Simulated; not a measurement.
Predict the output of the script below (unnamed code's Python interface).

Script `inp.py`:
```python
from dataclasses import dataclass
import warnings

import dft as az
from ase import Atoms
import numpy as np


@dataclass
class RunConfig:
    xc: str = 'pbe'
    mesh: tuple[int, ...] = (6, 6, 6)
    occupations: str = 'Fixed'


cfg = RunConfig()

warnings.simplefilter('ignore', az.DeckWarning)

atoms = Atoms(
    ['In', 'P'],
    scaled_positions=[
        (0.0, 0.0, 0.0),
        (0.25, 0.25, 0.25),
    ],
    cell=[
        (0.0, 2.9305, 2.9305),
        (2.9305, 0.0, 2.9305),
        (2.9305, 2.9305, 0.0),
    ],
    pbc=True,
)
structure = az.Crystal.from_ase(atoms)

inverse = np.linalg.inv(np.array(structure.lattice.vectors))
home = np.array(structure.sites[0].position)
values = np.linspace(-0.2, 0.2, 5)
energies, pulls = [], []
for shift in values:
    moved = structure.move(0, to=home + shift * inverse[2])
    setup = moved.calculation().functional(cfg.xc).kpoints(mesh=cfg.mesh).occupations(cfg.occupations).forces()
    report = setup.run(threads=1).report
    energies.append(report['free_energy_ev'])
    pulls.append(report['forces_ev_ang'][0][2])

print('shift (A)   dE (eV)   force along z (eV/A)')
for shift, e, f in zip(values, energies, pulls):
    print(f'{shift:8.3f} {e - energies[2]:10.5f} {f:12.4f}')
print(f'stiffness from energies {2 * np.polyfit(values, energies, 2)[0]:.3f}, from forces {-np.polyfit(values, pulls, 1)[0]:.3f} eV/A^2')
```

```console
$ python inp.py
shift (A)   dE (eV)   force along z (eV/A)
  -0.200    0.16278       1.6025
  -0.100    0.04117       0.8202
   0.000    0.00000       0.0000
   0.100    0.04117      -0.8202
   0.200    0.16278      -1.6025
stiffness from energies 8.125, from forces 8.050 eV/A^2
```

The curvature of the energy gives 8.125 eV/Å² and the slope of the force 8.050 eV/Å², a positive curvature.

What to keep in mind:
- Of the deposited cell: the entry's cell lengths or inner coordinates differ somewhat from later room-temperature determinations.
- The starting cell is as deposited in a crystallographic database; the results hold for this polymorph, which needn't be the stable one.
- All periodic images of the atom move with it, so the curvature is one diagonal element of the zone-centre force constants and no normal mode; a positive value doesn't exclude soft modes in which several atoms move.
- The whole script took 8.3 s on 1 thread of Arm Neoverse V2 (shared host), peak memory 0.4 GiB.

(Lines on the test bed's own set-up are left out of the output.)
